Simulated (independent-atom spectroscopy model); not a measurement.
Calculated thin-foil intensities (RBEB ionisation, xraylib yields and rates) for an ideal detector. Only a fixed set of main lines is modelled (Kα, Kβ; from Sc Lℓ, Lη, Lα, Lβ1-4,6,15, Lγ1-3; from Gd Mα and Mβ, which are rough), and Siegbahn partners within 80 eV are merged at their weighted mean. Lines under 0.5 % are left out. Conditions: 200 keV beam, spectrum up to 10 keV.

Problem. Every element of the compound shows at least one peak. Which elements are present, and in what ratio?

```tsv
energy (keV)	relative intensity
0.743	6.9
0.760	1.8
0.851	93.4
0.868	25.7
0.940	5.0
1.686	2.1
1.762	0.77
1.922	53.1
1.996	22.6
2.068	3.4
7.472	100.0
8.265	13.6
```

In this model the signal per atom, relative to the largest, is 0.941 for the peak at 7.472, 1.00 for the peak at 1.922.

Solution. YNi₂. Assignments: 0.743 Ni Lℓ, 0.760 Ni Lη, 0.851 Ni Lα1,2, 0.868 Ni Lβ1, 0.940 Ni Lβ3,4, 1.686 Y Lℓ, 1.762 Y Lη, 1.922 Y Lα1,2, 1.996 Y Lβ1, 2.068 Y Lβ3,4, 7.472 Ni Kα1,2, 8.265 Ni Kβ1,3. Intensity over signal per atom gives Ni 100.0/0.941 ≈ 110, Y 53.1/1.00 ≈ 53, in the ratio 2 : 1.
